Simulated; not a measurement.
Structure: LuPO4 (I4_1/amd) from a database structure, at its r2SCAN minimum. It is tetragonal, I4_1/amd (No. 141); a = 6.796 Å, c = 5.954 Å in the conventional setting, 11.46 Å³ an atom. Lu is surrounded by 8 O at 2.26–2.34 Å; P is surrounded by 4 O at 1.54 Å; O is surrounded by 1 P at 1.54 Å and 2 Lu at 2.26–2.34 Å.

```
CELL_PARAMETERS angstrom
-3.39803 3.39803 2.97718
3.39803 -3.39803 2.97718
3.39803 3.39803 -2.97718
ATOMIC_POSITIONS crystal
Lu 0.00000 0.00000 0.00000
Lu 0.75000 0.25000 0.50000
P 0.25000 0.75000 0.50000
P 0.50000 0.50000 0.00000
O 0.51457 0.33794 0.17663
O 0.08794 0.41131 0.32337
O 0.08794 0.76457 0.67663
O 0.16131 0.33794 0.82337
O 0.66206 0.83869 0.17663
O 0.23543 0.91206 0.32337
O 0.58869 0.91206 0.67663
O 0.66206 0.48543 0.82337
```

The questions ask for values computed with a plane-wave code on this geometry. (Simulation; no magnetic order is allowed.)

Given (6×6×6 mesh): The PBE gap is direct at Γ: 6.14 eV.

(1) How does the gap change from PBE to PBE+SOC (6×6×6)?

(2) Estimate the gap with r2SCAN on 6×6×6.

(3) Estimate the gap with PBE0 on 4×4×4.

## Answers

(1) With PBE+SOC the gap is 6.14 eV and direct, at Γ. The gap differs by 0.00 eV from PBE's.

(2) The r2SCAN gap is direct at Γ: 6.87 eV. The gap differs by +0.73 eV from PBE's.

(3) PBE0 gives a direct gap of 8.78 eV at Γ. The gap differs by +2.64 eV from PBE's.

Only the levels marked +SOC include spin-orbit coupling.

The meshes of the hybrids are coarse, so their gaps aren't converged to the digits shown.

Timing: 6 timed runs behind this (inputs of 12 atoms) needed 3.6 s to 1.9 min of wall time each (median 7.7 s), on one NVIDIA H100 GPU, with 2 threads of AMD EPYC 7R13 (Zen 3). Among them: r2SCAN single point, 3.6 s; PBE band structure, 5.2 s; r2SCAN relaxation, 7.3 s; PBE relaxation, 8.2 s; PBE0 single point, 1.9 min. The times give a sense of scale, and aren't a controlled comparison. The hosts were shared with other jobs. The program was a development build.
